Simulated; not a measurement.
Ta₃Ru: moving Ru off its site

Ta₃Ru, Fm-3m, a = 6.464 Å. The structure is a Materials Project entry; whether it is the stable form wasn't checked. The program: PBE, PAW, 420 eV, Γ-centred 14×14×14 mesh on 4 atoms, Gaussian smearing 0.15 eV; no spin polarisation.

```
CELL_PARAMETERS angstrom
0.00000 3.23204 3.23204
3.23204 0.00000 3.23204
3.23204 3.23204 0.00000
ATOMIC_POSITIONS crystal
Ta 0.25000 0.25000 0.25000
Ta 0.75000 0.75000 0.75000
Ta 0.50000 0.50000 0.50000
Ru 0.00000 0.00000 0.00000
```

Atom 4 (Ru) moves by x along the unit vector (0.707, 0.707, 0.000), with its periodic images; all else is held. y is the free energy of the cell over the start, F the force along the path summed over the moved atoms. Symmetry makes y even in x.

| x (Å) | y (meV) | F (eV/Å) |
| --- | --- | --- |
| -0.200 | 198.7 | 1.96 |
| -0.100 | 50.2 | 1.00 |
| 0.000 | 0.0 | 0.00 |
| 0.025 | 3.1 | -0.25 |
| 0.050 | ? | ? |
| 0.075 | 28.3 | -0.75 |
| 0.125 | 78.4 | -1.25 |
| 0.150 | 112.5 | -1.49 |
| 0.175 | 152.7 | -1.72 |

Fit y = c2 x² + c4 x⁴ to the energies of the other rows, give the force constant, and predict energy and force of the missing row.

Least squares on the rows shown. y = 5043.7 x² − 1900.6 x⁴. The force constant is 2 c2 = 10.1 eV/Å² (for all images moving together, not for a lone atom). The force −dy/dx at the missing row is -0.50 eV/Å (computed -0.50). At x = 0.050 the fit asked for gives 12.6 meV. The run gave 12.6 meV, the same to the digits shown.

Spin–orbit coupling is left out, which can shift energies with elements as heavy as these.

Cost: 9 runs of about 5.1 core-minutes in all, on Intel Xeon 6975P-C (Granite Rapids) (shared hosts).